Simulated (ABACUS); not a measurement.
# CaHI (P4/nmm) in ABACUS: further runs

Runs on CaHI. Level: PBE. Tasks: equation of state.

Program: ABACUS 3.10.1. These are calculated values, not measurements. Logs are shortened: lines on timing, memory, paths and dates and some standing lists are left out, and cuts for length are marked.

**1. Starting point**

It takes space group P4/nmm (No. 129, tetragonal). The conventional cell has a = 4.071 Å, b = 4.071 Å, c = 8.941 Å, α = 90.00°, β = 90.00°, γ = 90.00°. Around I (site symmetry 4mm) lie 4 Ca at 3.23 Å and 4 H at 3.55 Å. Around Ca (site symmetry 4mm) lie 4 H at 2.49 Å. Around H (site symmetry -4m2) lie 4 Ca at 2.49 Å.

**2. Equation of state, PBE, 23.21 Å³/atom (volume scaled by 0.94)**

run_abacus.py reads:

```python
"""ABACUS run from a structure file: ASE reads it, the script writes STRU, KPT and INPUT."""
import re
import subprocess
from ase.io import read
from ase.units import Bohr

atoms = read("POSCAR")
atoms = atoms[(-atoms.numbers).argsort(kind="stable")]  # ABACUS lists atoms element by element
pseudo = {'I': 'I.upf', 'Ca': 'Ca.upf', 'H': 'H.upf'}
orbital = {}
magmoms = None
kmesh = [6, 6, 2]
params = {
    'suffix': 'CaHI',
    'calculation': 'scf',
    'basis_type': 'pw',
    'pseudo_dir': './',
    'symmetry': 1,
    'dft_functional': 'pbe',
    'ecutwfc': 73,
    'pseudo_rcut': 7,
    'nspin': 1,
    'nbands': 22,
    'ks_solver': 'dav',
    'smearing_method': 'fd',
    'smearing_sigma': 0.00367493,
    'scf_thr': 1e-08,
    'scf_nmax': 100,
    'mixing_type': 'broyden',
    'mixing_beta': 0.7,
    'cal_force': 1,
    'cal_stress': 1,
    'kpar': 4,
}

symbols = atoms.get_chemical_symbols()
elements = list(dict.fromkeys(symbols))
lines = ["ATOMIC_SPECIES"] + [f"{e} {atoms.get_masses()[symbols.index(e)]:.4f} {pseudo[e]}" for e in elements]
if orbital:
    lines += ["", "NUMERICAL_ORBITAL"] + [orbital[e] for e in elements]
lines += ["", "LATTICE_CONSTANT", f"{1 / Bohr:.10f}", "", "LATTICE_VECTORS"]
lines += [" ".join(f"{x:.10f}" for x in v) for v in atoms.cell]
lines += ["", "ATOMIC_POSITIONS", "Direct"]
for e in elements:
    lines += ["", e, "0.0", str(symbols.count(e))]
    for i, p in enumerate(atoms.get_scaled_positions(wrap=False)):
        if symbols[i] == e:
            mag = "" if magmoms is None else " mag " + " ".join(str(x) for x in (magmoms[i] if isinstance(magmoms[i], list) else [magmoms[i]]))
            lines.append(" ".join(f"{x:.10f}" for x in p) + " 1 1 1" + mag)
open("STRU", "w").write("\n".join(lines) + "\n")
open("KPT", "w").write("K_POINTS\n0\nGamma\n%d %d %d 0 0 0\n" % tuple(kmesh))
open("INPUT", "w").write("INPUT_PARAMETERS\n" + "".join(f"{k:<20s}{v}\n" for k, v in params.items()))

done = subprocess.run(['mpirun', '-np', '4', 'abacus'])
if done.returncode:
    raise SystemExit(done.returncode)
log = open("OUT.CaHI/running_scf.log").read()
print("final energy (eV):", re.findall(r"FINAL_ETOT_IS (\S+)", log))
```

POSCAR reads:

```
CaHI
1.0
    3.9878950486      0.0000000000      0.0000000000
    0.0000000000      3.9878950486      0.0000000000
    0.0000000000      0.0000000000      8.7584793980
I Ca H
2 2 2
Direct
    0.5000000000      0.0000000000      0.3250000000
    0.0000000000      0.5000000000      0.6750000000
    0.5000000000      0.0000000000      0.8400000000
    0.0000000000      0.5000000000      0.1600000000
    0.5000000000      0.5000000000      0.0000000000
    0.0000000000      0.0000000000      0.0000000000
```

Potentials or basis: PseudoDojo NC SR 0.4.1 PBE standard, plane waves.

Run with:

```bash
$ OMP_NUM_THREADS=1 python run_abacus.py > log
```

running log:

```text
ABACUS v3.10.1

               Atomic-orbital Based Ab-initio Computation at UStc

 ------------------------------------------------------------------------------------

 READING GENERAL INFORMATION
                           global_out_dir = OUT.CaHI/
                           global_in_card = INPUT
                               pseudo_dir = ./
                              orbital_dir =
                                    DSIZE = 4
                                    GSIZE = 1

 READING UNITCELL INFORMATION
                                    ntype = 3
                  lattice constant (Bohr) = 1.88973
              lattice constant (Angstrom) = 1

 READING ATOM TYPE 1
                               atom label = I
                      L=0, number of zeta = 1
                      L=1, number of zeta = 1
                      L=2, number of zeta = 1
             number of atom for this type = 2

 READING ATOM TYPE 2
                               atom label = Ca
                      L=0, number of zeta = 1
                      L=1, number of zeta = 1
                      L=2, number of zeta = 1
             number of atom for this type = 2

 READING ATOM TYPE 3
                               atom label = H
                      L=0, number of zeta = 1
                      L=1, number of zeta = 1
                      L=2, number of zeta = 1
             number of atom for this type = 2

                        TOTAL ATOM NUMBER = 6
DIRECT COORDINATES
    atom                   x                   y                   z     mag                  vx                  vy                  vz
taud_I1            0.5000000000        0.0000000000        0.3250000000  0.0000        0.0000000000        0.0000000000        0.0000000000
taud_I2            0.0000000000        0.5000000000        0.6750000000  0.0000        0.0000000000        0.0000000000        0.0000000000
taud_Ca1            0.5000000000        0.0000000000        0.8400000000  0.0000        0.0000000000        0.0000000000        0.0000000000
taud_Ca2            0.0000000000        0.5000000000        0.1600000000  0.0000        0.0000000000        0.0000000000        0.0000000000
taud_H1            0.5000000000        0.5000000000        0.0000000000  0.0000        0.0000000000        0.0000000000        0.0000000000
taud_H2            0.0000000000        0.0000000000        0.0000000000  0.0000        0.0000000000        0.0000000000        0.0000000000

                          Volume (Bohr^3) = 939.967
                             Volume (A^3) = 139.289

 Lattice vectors: (Cartesian coordinate: in unit of a_0)
              +3.9879                  +0                  +0
                   +0             +3.9879                  +0
                   +0                  +0            +8.75848
 Reciprocal vectors: (Cartesian coordinate: in unit of 2 pi/a_0)
            +0.250759                  -0                  +0
                   -0           +0.250759                  -0
                   +0                  -0           +0.114175
 The esolver type has been set to : ksdft_pw

                PAO radial cut off (Bohr) = 7

 Read in pseudopotential file is I.upf
                     pseudopotential type = NC
          exchange-correlation functional = PBE
                 nonlocal core correction = 1
                        valence electrons = 7
                                     lmax = 2
                           number of zeta = 2
                     number of projectors = 6
                           L of projector = 0
[... 5 lines left out ...]
                PAO radial cut off (Bohr) = 7

 Read in pseudopotential file is Ca.upf
                     pseudopotential type = NC
          exchange-correlation functional = PBE
                 nonlocal core correction = 1
                        valence electrons = 10
                                     lmax = 2
                           number of zeta = 3
                     number of projectors = 6
                           L of projector = 0
[... 5 lines left out ...]
                PAO radial cut off (Bohr) = 7

 Read in pseudopotential file is H.upf
                     pseudopotential type = NC
          exchange-correlation functional = PBE
                 nonlocal core correction = 0
                        valence electrons = 1
                                     lmax = 1
                           number of zeta = 1
                     number of projectors = 3
                           L of projector = 0
                           L of projector = 0
                           L of projector = 1
     initial pseudo atomic orbital number = 20

 SETUP THE ELECTRONS NUMBER
             electron number of element I = 7
       total electron number of element I = 14
            electron number of element Ca = 10
      total electron number of element Ca = 20
             electron number of element H = 1
       total electron number of element H = 2
            AUTOSET number of electrons:  = 36
                           occupied bands = 18
                                   NBANDS = 22
                                   NLOCAL = 54

[... 73 lines left out ...]
                                    nspin = 1
                   Input type of k points = Monkhorst-Pack(Gamma)
                                   nkstot = 72
                       right hand lattice = 1
(for reciprocal lattice: )
                             BRAVAIS TYPE = 5
                     BRAVAIS LATTICE NAME = 05. Tetrogonal P (simple)
                                    ibrav = 5
                       right hand lattice = 1
(for k-lattice: )
                             BRAVAIS TYPE = 5
                     BRAVAIS LATTICE NAME = 05. Tetrogonal P (simple)
                                    ibrav = 5
                       right hand lattice = 1
                        ROTATION MATRICES = 16
                               nkstot_ibz = 20
K-POINTS REDUCTION ACCORDING TO SYMMETRY
     IBZ    DIRECT_X    DIRECT_Y    DIRECT_Z  WEIGHT  ibz2bz
       1  0.00000000  0.00000000  0.00000000  0.0139       0
       2  0.16666667  0.00000000  0.00000000  0.0556       1
       3  0.33333333  0.00000000  0.00000000  0.0556       2
       4  0.50000000  0.00000000  0.00000000  0.0278       3
       5  0.16666667  0.16666667  0.00000000  0.0556       7
       6  0.33333333  0.16666667  0.00000000  0.1111       8
[... 12 lines left out ...]
      19  0.50000000  0.33333333  0.50000000  0.0556      51
      20  0.50000000  0.50000000  0.50000000  0.0139      57

                               nkstot now = 20
[... K-POINTS DIRECT COORDINATES: 20 rows ...]

           k-point number in this process = 5
       minimum distributed K point number = 5
[... stars of the k points ...]

[... K-POINTS CARTESIAN COORDINATES: 5 rows ...]

[... K-POINTS DIRECT COORDINATES: 5 rows ...]

 SETUP PLANE WAVES FOR WAVE FUNCTIONS
     energy cutoff for wavefunc (unit:Ry) = 73
              fft grid for wave functions = [ 45, 45, 96 ]
                    number of plane waves = 11411
                         number of sticks = 357

 PARALLEL PW FOR WAVE FUNCTIONS
     PROC   COLUMNS(POT)             PW
        1            357          11411
 --------------- sum -------------------
        1            357          11411

 SETUP NONLOCAL PSEUDOPOTENTIALS IN PLANE WAVE BASIS
 I non-local projectors:
 projector 1 L=0
 projector 2 L=0
 projector 3 L=1
 projector 4 L=1
 projector 5 L=2
 projector 6 L=2
 Ca non-local projectors:
 projector 1 L=0
 projector 2 L=0
 projector 3 L=1
 projector 4 L=1
 projector 5 L=2
 projector 6 L=2
 H non-local projectors:
 projector 1 L=0
 projector 2 L=0
 projector 3 L=1
      TOTAL NUMBER OF NONLOCAL PROJECTORS = 82

 Init Non-Local PseudoPotential table :
 Init Non-Local-Pseudopotential done.

                                     npwx = 9932

 Make real space PAO into reciprocal space.
       max mesh points in Pseudopotential = 701
     dq(describe PAO in reciprocal space) = 0.01
                                    max q = 1030

 number of pseudo atomic orbitals for I is 2
WARNING: norm of atomic wavefunction # 1 of atomic type I is 0.999992, renormalized
WARNING: norm of atomic wavefunction # 2 of atomic type I is 0.99941, renormalized

 number of pseudo atomic orbitals for Ca is 3
WARNING: norm of atomic wavefunction # 3 of atomic type Ca is 0.978323, renormalized

 number of pseudo atomic orbitals for H is 1
WARNING: norm of atomic wavefunction # 1 of atomic type H is 0.999722, renormalized

 -------------------------------------------
 SELF-CONSISTENT
 -------------------------------------------
                                 init_chg = atomic

 PW ALGORITHM --------------- ION=   1  ELEC=   1--------------------------------

 Notice: Threshold on eigenvalues was too large.
 hsover_error=0.36 > DRHO=0.250509
 Origin diag ethr = 0.01
 New diag ethr = 0.000695859

 Density error is 0.247604049208
                          Error Threshold = 0.000695859412052
----------------------------------------------------------
     Energy           Rydberg                 eV
----------------------------------------------------------
 E_KohnSham     -209.3708776240      -2848.6369309476
 E_Harris       -209.3761114600      -2848.7081409393
 E_Fermi        0.4607405401         6.2686966445
----------------------------------------------------------
[... 75 lines left out ...]
 Density error is 2.65962147044e-09
                          Error Threshold = 1.04643434109e-10
----------------------------------------------------------
     Energy           Rydberg                 eV
----------------------------------------------------------
 E_KohnSham     -209.4095865161      -2849.1635924430
 E_KS(sigma->0) -209.4095865161      -2849.1635924430
 E_Harris       -209.4094187554      -2849.1613099421
 E_band         -22.8854548857       -311.3725877673
 E_one_elec     -75.0910727975       -1021.6664589787
 E_Hartree      47.4186806804        645.1642488957
 E_xc           -46.8585596822       -637.5434117504
 E_Ewald        -134.8786347168      -1835.1179706096
 E_entropy(-TS) -0.0000000000        -0.0000000000
 E_descf        0.0000000000         0.0000000000
 E_exx          0.0000000000         0.0000000000
 E_Fermi        0.4626445506         6.2946020369
----------------------------------------------------------

 charge density convergence is achieved
 final etot is -2849.1635924 eV
 EFERMI = 6.2946020369 eV

 STATE ENERGY(eV) AND OCCUPATIONS    NSPIN == 1
 1/5 kpoint (Cartesian) = 0.0000 0.0000 0.0000 (9897 pws)
       1       -34.9332      0.0277778
       2       -34.9256      0.0277778
       3       -15.9976      0.0277778
       4       -15.9351      0.0277778
       5       -15.9041      0.0277778
       6       -15.9041      0.0277778
[... 110 lines left out ...]
      21        9.05873    1.08853e-25
      22        9.44862    4.46984e-29

------------------------------------------------------------------------------------------
 TOTAL-FORCE (eV/Angstrom)
------------------------------------------------------------------------------------------
                        I1         0.0000000000         0.0000000000         0.2104679587
                        I2         0.0000000000         0.0000000000        -0.2104679587
                       Ca1         0.0000000000         0.0000000000         0.9789275981
                       Ca2         0.0000000000         0.0000000000        -0.9789275981
                        H1         0.0000000000         0.0000000000         0.0000000000
                        H2         0.0000000000         0.0000000000         0.0000000000
------------------------------------------------------------------------------------------

----------------------------------------------------------------
 TOTAL-STRESS (KBAR)
----------------------------------------------------------------
        13.4175247814         0.0000000000         0.0000000000
         0.0000000000        13.4175247814         0.0000000000
         0.0000000000         0.0000000000         0.7039158206
----------------------------------------------------------------
 TOTAL-PRESSURE: 9.179655 KBAR

 --------------------------------------------
 !FINAL_ETOT_IS -2849.1635924429742772 eV
 --------------------------------------------
```

It took 26 s on 4 MPI ranks of Intel Xeon Platinum 8488C (Sapphire Rapids), shared host; peak memory 0.72 GiB.

Results:

```yaml
Free_energy: -2849.1636 eV
Pressure: 0.9 GPa
Largest_force: 0.979 eV/Å
Band_gap_on_the_k_mesh: 3.21 eV, direct
```

Caveat: spin-orbit coupling is left out, which moves the levels of the heavy elements.

**3. Equation of state, PBE, 24.20 Å³/atom (volume scaled by 0.98)**

run_abacus.py is that of step 2.

Changes to POSCAR since step 2:

```diff
@@ -2,5 +2,5 @@
 1.0
-    3.9878950486      0.0000000000      0.0000000000
-    0.0000000000      3.9878950486      0.0000000000
-    0.0000000000      0.0000000000      8.7584793980
+    4.0436770291      0.0000000000      0.0000000000
+    0.0000000000      4.0436770291      0.0000000000
+    0.0000000000      0.0000000000      8.8809914805
 I Ca H
```

Potentials or basis: PseudoDojo NC SR 0.4.1 PBE standard, plane waves.

Run with:

```bash
$ OMP_NUM_THREADS=1 python run_abacus.py > log
```

Wall time 26 s (4 MPI ranks of Intel Xeon Platinum 8488C (Sapphire Rapids), shared host); peak memory 0.76 GiB.

Results (log left out):

| Quantity | Value |
| --- | --- |
| Free energy | -2849.1707 eV |
| Pressure | -0.5 GPa |
| Largest force | 0.937 eV/Å |
| Band gap on the k mesh | 3.28 eV, direct |

Caveat: spin-orbit coupling is left out, which moves the levels of the heavy elements.

**4. Equation of state, PBE, 25.19 Å³/atom (volume scaled by 1.02)**

run_abacus.py is that of step 3.

Changes to POSCAR since step 3:

```diff
@@ -2,5 +2,5 @@
 1.0
-    4.0436770291      0.0000000000      0.0000000000
-    0.0000000000      4.0436770291      0.0000000000
-    0.0000000000      0.0000000000      8.8809914805
+    4.0979610506      0.0000000000      0.0000000000
+    0.0000000000      4.0979610506      0.0000000000
+    0.0000000000      0.0000000000      9.0002136462
 I Ca H
```

Run with:

```bash
$ OMP_NUM_THREADS=1 python run_abacus.py > log
```

Run time: 28 s. Hardware: 4 MPI ranks of Intel Xeon Platinum 8488C (Sapphire Rapids), shared host; peak memory 0.76 GiB.

It converged, with:

```
Free energy            : -2849.1306 eV
Pressure               : -1.6 GPa
Largest force          : 0.904 eV/Å
Band gap on the k mesh : 3.34 eV, direct
```

Caveat: spin-orbit coupling is left out, which moves the levels of the heavy elements.

**5. Equation of state, PBE, 26.18 Å³/atom (volume scaled by 1.06)**

run_abacus.py is that of step 4.

Changes to POSCAR since step 4:

```diff
@@ -2,5 +2,5 @@
 1.0
-    4.0979610506      0.0000000000      0.0000000000
-    0.0000000000      4.0979610506      0.0000000000
-    0.0000000000      0.0000000000      9.0002136462
+    4.1508438001      0.0000000000      0.0000000000
+    0.0000000000      4.1508438001      0.0000000000
+    0.0000000000      0.0000000000      9.1163582453
 I Ca H
```

Run with:

```bash
$ OMP_NUM_THREADS=1 python run_abacus.py > log
```

Wall time 31 s (4 MPI ranks of Intel Xeon Platinum 8488C (Sapphire Rapids), shared host); peak memory 0.76 GiB.

It converged, with:

```
Free energy            : -2849.0525 eV
Pressure               : -2.6 GPa
Largest force          : 0.875 eV/Å
Band gap on the k mesh : 3.32 eV, indirect (least direct gap 3.35 eV)
```

Caveat: spin-orbit coupling is left out, which moves the levels of the heavy elements.

**6. Equation of state, PBE**

Potentials or basis: PseudoDojo NC SR 0.4.1 PBE standard, plane waves.

No new run: the results of the series are fitted here.

Results:

```
Equilibrium volume                        : 23.84 Å³/atom
Bulk modulus at fixed shape and positions : 33 GPa
Pressure derivative of the bulk modulus   : 4.2 (rough: it moves with the points fitted)
```

Energy against volume, from the lowest point:
| volume (Å³/atom) | energy (meV/atom) |
| --- | --- |
| 23.215 | 1.18 |
| 24.203 | 0.00 |
| 25.191 | 6.67 |
| 26.178 | 19.70 |

Caveat: the cell was scaled at fixed shape and fractional positions, which overstates the stiffness of a crystal with free parameters, most of all of layers and chains. Spin-orbit coupling is left out, which matters for the levels of I.
